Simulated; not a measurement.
**CsAlH8N4: checking a database structure before trusting its electric field gradients**

The cell is an entry of the Crystallography Open Database (COD).

Space group P4/n:1 (No. 85); a = 7.5790, c = 5.3750 Å.

```
site  Wyckoff  site symmetry       x       y       z
  Cs       2c            4..  0.5000  0.0000  0.2697
  Al       2a           -4..  0.0000  0.0000  0.0000
  H5       8g              1  0.2200  0.2900  0.1600
 H13       8g              1  0.2900  0.4000  0.4200
   N       8g              1  0.3318  0.4150  0.2150
```

One atom of each set is listed.

The numbers come from a DFT calculation (PBE, plane waves and PAW, scalar-relativistic, 420 eV cutoff, Γ-centred 4×4×5 k-points, Fermi–Dirac smearing 0.02 eV).

Problem. Do the atoms and the cell lie near the calculated equilibrium?

Solution. No. The largest force is 7.1 eV/Å, on atom 25 (N: 2 H at 1.15–1.30 Å, 1 Al at 1.84 Å), and the pressure is -12.5 GPa. Such values can come from imprecise or misplaced coordinates, missing atoms or a wrong setting of the space group; the run alone doesn't tell which, and gradients calculated on this entry can't be taken for those of the compound at ambient conditions.

Timing: the run behind this (28 atoms in its input) took 45 s of wall time on one thread of Arm Neoverse V1. Launch command: `dft run input.yaml --threads 1 --pin off --max-ram 3072MiB --backend cpu --events-out ev --progress --plain --runs-dir out`. The host was shared, so the time is rough. The program was a development build.
